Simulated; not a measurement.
Set up this calculation, as the native input.

```
Task                : single point
Functional          : PBE
Potentials or basis : built-in PAW
Cutoff              : 420 eV (not typed: the program's choice for these potentials)
k mesh              : 8 × 8 × 8
Occupations         : gaussian, width 0.024 eV
Spin                : no spin polarisation
```

The system is GeSe.

```
Se Ge
1.0
     0.00000    2.80845    2.80845
     2.80845    0.00000    2.80845
     2.80845    2.80845    0.00000
Se Ge
1 1
Cartesian
  2.8085 2.8085 2.8085
  0.0000 0.0000 0.0000
```

Measurements of this composition are mostly on another form, of space group No. 62.

One way to write it, as run:

input.yaml

```yaml
crystal:
  lattice:
    - [0.0, 2.8084536552, 2.8084536552]
    - [2.8084536552, 0.0, 2.8084536552]
    - [2.8084536552, 2.8084536552, 0.0]
  atoms:
    - { symbol: Se, position: [0.5, 0.5, 0.5] }
    - { symbol: Ge, position: [0.0, 0.0, 0.0] }
hamiltonian:
  xc: pbe
  pseudopotentials: { kind: paw }
kpoints:
  mp_grid: { grid: [8, 8, 8] }
scf:
  occupations: { method: gaussian, width: 0.024 }
output:
  forces: true
  stress: true
  eigenvalues: true
```

Potentials or basis: built-in PAW.

Run with:

```bash
$ dft run input.yaml --threads 2 --pin off --max-ram 5632MiB --backend cpu --events-out ev --progress --plain --runs-dir out
```

It gave:

```yaml
Pressure: 1.4 GPa
Band_gap_on_the_k_mesh: 0.14 eV, direct
```

Run time: 0.87 s on 2 threads of Arm Neoverse V2 (shared host), peak memory 0.31 GiB.
